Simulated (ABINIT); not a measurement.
# HgS (F-43m) in ABINIT: further runs, part 2 of 2

ABINIT 10.8.3 (patched build).

## 3. Band structure, PW91

The input, run.abi:

```
# Datasets: ground state, then fixed potential
ndtset 2

# Pseudopotentials
pp_dirpath "./"
pseudos "Hg.GGA_PBE-JTH.xml, S.GGA_PBE-JTH.xml"

# Structure
acell 3*1.0
rprim
     0.0000000000     5.5290551817     5.5290551817
     5.5290551817     0.0000000000     5.5290551817
     5.5290551817     5.5290551817     0.0000000000
ntypat 2
znucl 80 16
natom 2
typat 1 2
xred
     0.0000000000     0.0000000000     0.0000000000
     0.7500000000     0.7500000000     0.7500000000

# Plane-wave basis
ecut 544.227725 eV
pawecutdg 40.0

# Exchange and correlation
ixc -109134

# Bands and occupations
occopt 3
tsmear 0.00183747

# SCF cycle
nstep 100

# Output
iomode 3
prtwf 0
prteig 0
prtebands 0
enunit 2
prtden1 1
prtvha1 1
prtvclmb1 1
prtpot1 1

# Dataset 1
kptopt1 1
ngkpt1 8 8 8
nshiftk1 1
shiftk1 0.0 0.0 0.0
nband1 13
tolvrs1 1.0e-9

# Dataset 2: bands along G-X-W-K-G-L-U-W-L-K
iscf2 -2
getden2 1
nband2 17
nbdbuf2 2
tolwfr2 1.0e-12
kptopt2 -9
ndivsm2 6
prteig2 1
kptbounds2
     0.0000000000     0.0000000000     0.0000000000
     0.5000000000     0.0000000000     0.5000000000
     0.5000000000     0.2500000000     0.7500000000
     0.3750000000     0.3750000000     0.7500000000
     0.0000000000     0.0000000000     0.0000000000
     0.5000000000     0.5000000000     0.5000000000
     0.6250000000     0.2500000000     0.6250000000
     0.5000000000     0.2500000000     0.7500000000
     0.5000000000     0.5000000000     0.5000000000
     0.3750000000     0.3750000000     0.7500000000
```

Potentials or basis: JTH PAW PBE v2.0.

Started as:

```
> abinit run.abi > log 2>&1
```

Results (log left out):

| Item | Value |
| --- | --- |
| Free energy | -1431.8545 eV |
| Pressure | 4.3 GPa |
| Band gap on the k mesh | none (metal or under the smearing width) |
| Valence electrons inside the program's atomic spheres | Hg 9.98; S 3.54 |

Levels at the corners of the path, in eV from the Fermi level:
```csv
point,band 5,band 6,band 7,band 8,band 9,band 10,band 11,band 12,band 13,band 14
Γ,-6.26,-6.26,-0.54,-0.06,-0.06,-0.06,5.95,5.95,5.95,9.90
X,-6.10,-5.83,-4.93,-2.39,-2.39,3.16,3.36,8.47,10.17,10.17
W,-6.32,-5.49,-5.22,-2.88,-2.39,3.75,5.25,6.70,7.84,10.53
K,-6.18,-5.62,-5.17,-2.94,-1.94,3.26,4.66,8.08,8.48,9.09
Γ,-6.26,-6.26,-0.54,-0.06,-0.06,-0.06,5.95,5.95,5.95,9.90
L,-6.19,-5.85,-5.58,-1.03,-1.03,1.52,6.69,6.69,6.87,10.14
U,-6.18,-5.62,-5.17,-2.94,-1.94,3.26,4.66,8.08,8.48,9.09
W,-6.32,-5.49,-5.22,-2.88,-2.39,3.75,5.25,6.70,7.84,10.53
L,-6.19,-5.85,-5.58,-1.03,-1.03,1.52,6.69,6.69,6.87,10.14
K,-6.18,-5.62,-5.17,-2.94,-1.94,3.26,4.66,8.08,8.48,9.09
```

Caveat: the PAW data sets were made with another functional, which shifts forces and pressure a little; spin-orbit coupling is left out, which moves the levels of the heavy elements.

## 4. Equation of state, PBE+D3(BJ)

The input, run.abi:

```
ndtset 7
getwfk -1
scalecart1 3*0.9795861087
scalecart2 3*0.9864848297
scalecart3 3*0.9932883884
scalecart4 3*1.0000000000
scalecart5 3*1.0066227096
scalecart6 3*1.0131594038
scalecart7 3*1.0196128224

pp_dirpath "./"
pseudos "Hg.GGA_PBE-JTH.xml, S.GGA_PBE-JTH.xml"

acell 3*1.0
rprim
     0.0000000000     5.5290551817     5.5290551817
     5.5290551817     0.0000000000     5.5290551817
     5.5290551817     5.5290551817     0.0000000000
ntypat 2
znucl 80 16
natom 2
typat 1 2
xred
     0.0000000000     0.0000000000     0.0000000000
     0.7500000000     0.7500000000     0.7500000000

ecut 544.227725 eV
pawecutdg 40.0

kptopt 1
ngkpt 8 8 8
nshiftk 1
shiftk 0.0 0.0 0.0

ixc 11
vdw_xc 7

nband 13
occopt 3
tsmear 0.05 eV

nstep 100
tolvrs 1.0e-9

iomode 3
prtwf 1
prtden 0
prteig 0
prtebands 0
enunit 2
```

Potentials or basis: JTH PAW PBE v2.0.

Started as:

```
> abinit run.abi > log 2>&1
```

run.abo:

```text
.Version 10.8.3 of ABINIT
 DATASET    1 : space group F-4 3 m (#216); Bravais cF (face-center cubic)
================================================================================
 Values of the parameters that define the memory need for DATASET  1.
     intxc =       0    ionmov =       0      iscf =      17    lmnmax =      18
     lnmax =       6     mgfft =      32  mpssoang =       3    mqgrid =    3001
     natom =       2  nloc_mem =       2    nspden =       1   nspinor =       1
    nsppol =       1      nsym =      24    n1xccc =       1    ntypat =       2
    occopt =       3   xclevel =       2
       mpw =        1374          nfft =       32768          nkpt =          29
 PAW method is used; the additional fine FFT grid is defined by:
   mgfftf=        45    nfftf =     91125
================================================================================
================================================================================
[... 71 lines left out ...]
 DATASET    7 : space group F-4 3 m (#216); Bravais cF (face-center cubic)
[... 1567 lines left out ...]
                      -1.5218723716E-30 -7.6093618582E-31  3.0437447433E-30
            fcart5    -3.7796494087E-30 -3.7796494087E-30  1.1338948226E-29
                       3.7796494087E-30  3.7796494087E-30 -1.1338948226E-29
[... 38 lines left out ...]
                       0.0000000000E+00  0.0000000000E+00  0.0000000000E+00
           xangst1     0.0000000000E+00  0.0000000000E+00  0.0000000000E+00
                       4.2991830213E+00  4.2991830213E+00  4.2991830213E+00
           xangst2     0.0000000000E+00  0.0000000000E+00  0.0000000000E+00
                       4.3294599555E+00  4.3294599555E+00  4.3294599555E+00
           xangst3     0.0000000000E+00  0.0000000000E+00  0.0000000000E+00
                       4.3593192438E+00  4.3593192438E+00  4.3593192438E+00
           xangst4     0.0000000000E+00  0.0000000000E+00  0.0000000000E+00
                       4.3887749970E+00  4.3887749970E+00  4.3887749970E+00
           xangst5     0.0000000000E+00  0.0000000000E+00  0.0000000000E+00
                       4.4178405793E+00  4.4178405793E+00  4.4178405793E+00
           xangst6     0.0000000000E+00  0.0000000000E+00  0.0000000000E+00
                       4.4465286594E+00  4.4465286594E+00  4.4465286594E+00
           xangst7     0.0000000000E+00  0.0000000000E+00  0.0000000000E+00
                       4.4748512616E+00  4.4748512616E+00  4.4748512616E+00
             xred      0.0000000000E+00  0.0000000000E+00  0.0000000000E+00
                       7.5000000000E-01  7.5000000000E-01  7.5000000000E-01
 Calculation completed.
```

What came out:

| Item | Value |
| --- | --- |
| Equilibrium volume | 25.94 Å³/atom |
| Bulk modulus | 57 GPa |
| Pressure derivative of the bulk modulus | 5.0 (rough: it moves with the points fitted) |

Energy against volume, from the lowest point:
```csv
volume (Å³/atom),energy (meV/atom)
23.544,47.54
24.045,28.54
24.546,14.70
25.047,5.76
25.548,0.99
26.049,0.00
26.550,2.32
```

Caveat: pressures at fixed basis lie under the slope of the energies.

## 5. The runs side by side

| task | level | potentials or basis | gap on the mesh (eV) | pressure (GPa) |
| --- | --- | --- | --- | --- |
| band structure | LDA-PZ | JTH PAW LDA v2.0 | none | -1.2 |
| band structure | PW91 | JTH PAW PBE v2.0 | none | 4.3 |
| equation of state | PBE+D3(BJ) | JTH PAW PBE v2.0 | - | - |

Alike in all rows: no spin polarisation; cell as given; k mesh 8 × 8 × 8; cutoff (eV) 544; smearing fermi-dirac 0.05 eV.

Caveats: spin-orbit coupling is left out, which moves the levels of the heavy elements (some runs); the PAW data sets were made with another functional, which shifts forces and pressure a little (some runs); pressures at fixed basis lie under the slope of the energies (some runs).

Total energies depend on the potentials used, so only differences within one code and one set of settings carry meaning.
